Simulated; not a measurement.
Ti2Sn: enthalpy under pressure, worked through

Method: DFT r2SCAN, scalar-relativistic, plane waves, PAW. (500 eV cutoff, 12×12×6 k-mesh, Gaussian smearing of 0.10 eV, no spin polarisation)

Reference structure (relaxed):

```
CELL_PARAMETERS angstrom
4.73044 0.00000 0.00000
-2.36522 4.09669 0.00000
0.00000 0.00000 5.61756
ATOMIC_POSITIONS crystal
Ti 0.33333 0.66667 0.75000
Ti 0.66667 0.33333 0.25000
Ti 0.00000 0.00000 0.00000
Ti 0.00000 0.00000 0.50000
Sn 0.33333 0.66667 0.25000
Sn 0.66667 0.33333 0.75000
```

Cell and atoms were relaxed at each target pressure within the start's symmetry (P6_3/mmc), at zero temperature; other phases can be more stable under pressure. H = E + PV with P the target; E is the free energy at the smearing used, whose derivative the pressure is, per atom and counted from zero pressure. The mesh named is that at zero pressure; some other pressures ran on another.

| P (GPa) | V (Å³/atom) | E − E0 (meV) | H − H0 (meV) |
| --- | --- | --- | --- |
| 0 | 18.144 | 0.0 | 0.0 |
| 1 | 18.000 | 0.5 | 112.8 |
| 4 | 17.598 | 6.7 | 446.0 |
| 12 | 16.711 | 50.0 | 1301.6 |
| 25 | 15.631 | 173.7 | 2612.7 |
| 50 | 14.197 | 501.3 | 4931.8 |
| 90 | 12.724 | 1130.8 | 8278.6 |

Task: Thermodynamics gives dH/dP = V along a relaxed path. Integrate V over P by the trapezoid rule and compare with the computed enthalpies.

Result: With 1 eV/Å³ = 160.22 GPa, each step adds the mean volume times ΔP / 160.22:
| P (GPa) | ∫V dP (meV) | H − H0 (meV) | difference (meV) |
| --- | --- | --- | --- |
| 1 | 112.8 | 112.8 | 0.0 |
| 4 | 446.1 | 446.0 | 0.1 |
| 12 | 1302.6 | 1301.6 | 1.0 |
| 25 | 2614.7 | 2612.7 | 2.0 |
| 50 | 4941.9 | 4931.8 | 10.1 |
| 90 | 8302.5 | 8278.6 | 23.9 |

V(P) curves upward, so the trapezoid rule runs high; integrating a smooth curve through the same points (P as a polynomial of degree 4 in ln V) puts that excess at about 25.3 meV at 90 GPa, against the 23.9 meV found.

Task: At 90 GPa, how much of the enthalpy change is stored energy and how much is the PV term?

Result: E rises by 1131 meV/atom and PV is 90 × 12.724 / 160.22 = 7148 meV/atom, so PV makes 86 % of ΔH. So between rival structures at high pressure a small difference in volume can outweigh the difference in energy: 1 % of this volume is worth 71.5 meV/atom at this pressure.

Task: What bulk modulus do the lowest pressures give?

Result: From the pressures that the runs reached, -1.00 GPa (18.296 Å³) and 1.00 GPa (18.000 Å³), B = −ΔP/Δln V = 2.00 / 0.0163 = 123 GPa, a mean over that range.

Time and hardware: 8 of the runs behind this (inputs of 6 atoms) needed 3.1 to 5.5 min of wall time each (median 3.7 min), on one thread of Arm Neoverse V1 or Arm Neoverse V2. Of these: r2SCAN cell relaxation, 4.6 min. Launch command: `dft run input.yaml --threads 1 --pin off --max-ram 2560MiB --backend cpu --events-out ev --progress --plain --runs-dir out`. The hosts were shared, so the times are rough. The program was a development build.
